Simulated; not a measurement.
# Ge2Pt: how settings move the results

An exercise on one series of results from a longer session: the logs are not shown, and one member is left open.

Computed with an electronic-structure code (DFT PBE, scalar-relativistic, plane waves, PAW, unless a step's input says otherwise).

2 further runs of the same task are left out: 1 for a known fault of the program, 1 set aside as unsound or not needed.

## The system as given

Symmetry: Pnnm, No. 58, orthorhombic system. Conventional cell: a = 5.779 Å, b = 6.197 Å, c = 2.914 Å, α = 90.00°, β = 90.00°, γ = 90.00°. Ge (site symmetry m) has 1 Ge at 2.50 Å and 3 Pt at 2.52 Å as nearest neighbours. Pt (site symmetry 2/m) has 6 Ge at 2.52 Å as nearest neighbours.

Coordinates:

```xyz
6
Lattice="5.7790 0.0000 0.0000 0.0000 6.1970 0.0000 0.0000 0.0000 2.9140" Properties=species:S:1:pos:R:3 pbc="T T T"
Ge    0.9824    3.8731    0.0000
Ge    4.7966    2.3239    0.0000
Ge    1.9071    0.7746    1.4570
Ge    3.8719    5.4224    1.4570
Pt    0.0000    0.0000    0.0000
Pt    2.8895    3.0985    1.4570
```

The structure comes from the Crystallography Open Database; it is used as listed.

## The base run, which the others are set against

The input, input.yaml:

```yaml
crystal:
  lattice:
    - [5.779, 0.0, 0.0]
    - [0.0, 6.197, 0.0]
    - [0.0, 0.0, 2.914]
  atoms:
    - { symbol: Ge, position: [0.17, 0.625, 0.0] }
    - { symbol: Ge, position: [0.83, 0.375, 0.0] }
    - { symbol: Ge, position: [0.33, 0.125, 0.5] }
    - { symbol: Ge, position: [0.67, 0.875, 0.5] }
    - { symbol: Pt, position: [0.0, 0.0, 0.0] }
    - { symbol: Pt, position: [0.5, 0.5, 0.5] }
basis:
  ecutwfc: 420
kpoints:
  mp_grid: { grid: [6, 6, 12] }
hamiltonian:
  xc: pbe
scf:
  occupations: { method: gaussian, width: 0.1 }
output:
  forces: true
  stress: true
  eigenvalues: true
  populations: true
```

It was run beforehand and gave: -7037.9828 eV/atom at zero smearing, pressure 6.47 GPa, largest force 0.350 eV/Å, no gap on the mesh, in 7 SCF cycles and 36 s.

Set-up of the first run:

The input, input.yaml:

```yaml
crystal:
  lattice:
    - [5.779, 0.0, 0.0]
    - [0.0, 6.197, 0.0]
    - [0.0, 0.0, 2.914]
  atoms:
    - { symbol: Ge, position: [0.17, 0.625, 0.0] }
    - { symbol: Ge, position: [0.83, 0.375, 0.0] }
    - { symbol: Ge, position: [0.33, 0.125, 0.5] }
    - { symbol: Ge, position: [0.67, 0.875, 0.5] }
    - { symbol: Pt, position: [0.0, 0.0, 0.0] }
    - { symbol: Pt, position: [0.5, 0.5, 0.5] }
basis:
  ecutwfc: 150
kpoints:
  mp_grid: { grid: [6, 6, 12] }
hamiltonian:
  xc: pbe
scf:
  occupations: { method: gaussian, width: 0.1 }
output:
  forces: true
  stress: true
  eigenvalues: true
```

Run with:

```sh
> dft run input.yaml --threads 1 --pin off --max-ram 2560MiB --backend cpu --events-out ev --progress --plain --runs-dir out
```

Among the steps run: Plane-wave cutoff: 150 eV; Plane-wave cutoff: 200 eV; Plane-wave cutoff: 250 eV; Plane-wave cutoff set to 300 eV; Plane-wave cutoff set to 350 eV; Plane-wave cutoff set to 380 eV; Plane-wave cutoff set to 460 eV; Plane-wave cutoff set to 520 eV; Plane-wave cutoff set to 600 eV; Plane-wave cutoff set to 700 eV; Plane-wave cutoff set to 850 eV.

One table of the session follows, with a row left open; its other results are not shown here.

| cutoff (eV) | ΔE (meV/atom) | pressure (GPa) | largest change of a force component (eV/Å) |
| --- | --- | --- | --- |
| 150 | 49860 | 24.39 | 1.722 |
| 200 | 9097 | 1.37 | 0.064 |
| 250 | 1344 | 5.78 | 0.064 |
| 300 | 143 | 6.76 | 0.020 |
| 350 | 10.2 | 6.52 | 0.002 |
| 380 | 3.18 | 6.48 | 0.001 |
| 420 | 1.82 | 6.47 | 0.001 |
| 460 | 0.98 | 6.46 | 0.000 |
| 520 | 0.26 | 6.45 | 0.000 |
| 600 | 0.11 | 6.45 | 0.000 |
| 700 | ? | ? | ? |
| 850 | 0.00 | 6.45 | 0.000 |

Q: Estimate the row for cutoff (eV) = 700 from the others.

Worked estimate for «ΔE (meV/atom)». A straight line through the neighbours (600, 0.11) and (850, 0.00) gives 0.11 + (0.00 − 0.11) × (700 − 600) / (850 − 600) = 0.07; a parabola fitted to 3 rows on both sides gives 0.00.

As computed: ΔE (meV/atom): 0.07; pressure (GPa): 6.45; largest change of a force component (eV/Å): 0.000. In «ΔE (meV/atom)» the line misses by 0.00 and the parabola by -0.07.

Limits of these values: The listed cell is far from this method's equilibrium (6.5 GPa, forces up to 0.35 eV/Å), so its values are not those of the relaxed crystal. The settings are coarse, so take the values as rough. Warnings in the runs' records: cutoff below recommended.

Run times: 12 of the runs behind this (PBE single point; inputs of 6 atoms) needed 9.2 to 68 s of wall time each (median 30 s), on one thread of Arm Neoverse V2. The hosts were shared with other jobs. The program was a development build.
